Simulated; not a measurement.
# Ir: the effect of functional

Ir:

```
Ir
1.0
     0.00000    1.88971    1.88971
     1.88971    0.00000    1.88971
     1.88971    1.88971    0.00000
Ir
1
Cartesian
  0.0000 0.0000 0.0000
```

The cell isn't the ideal one: volume scaled by 0.96.

Alike in all runs:

* Program: an electronic-structure code
* Task: single point
* Potentials or basis: all-electron LAPW, scalar-relativistic
* Cutoff: 294 eV (chosen from the basis error)
* Basis error allowed: 0.001 eV/atom
* k mesh: 12 × 12 × 12
* Occupations: fermi-dirac, width 0.05 eV
* Spin: no spin polarisation

One run gave: pressure 10.3 GPa. Which functional did it use?
A. PBEsol
B. r2SCAN
C. LDA

C.

```tsv
functional	pressure (GPa)
LDA	10.3
PBEsol	16.6
r2SCAN	21.6
```

Wall times: PBEsol single point, 13 s; LDA single point, 14 s; r2SCAN single point, 17 s. They ran on one thread of Arm Neoverse N1. Each time covers all that its run computed. The hosts were shared, and the program was a development build.
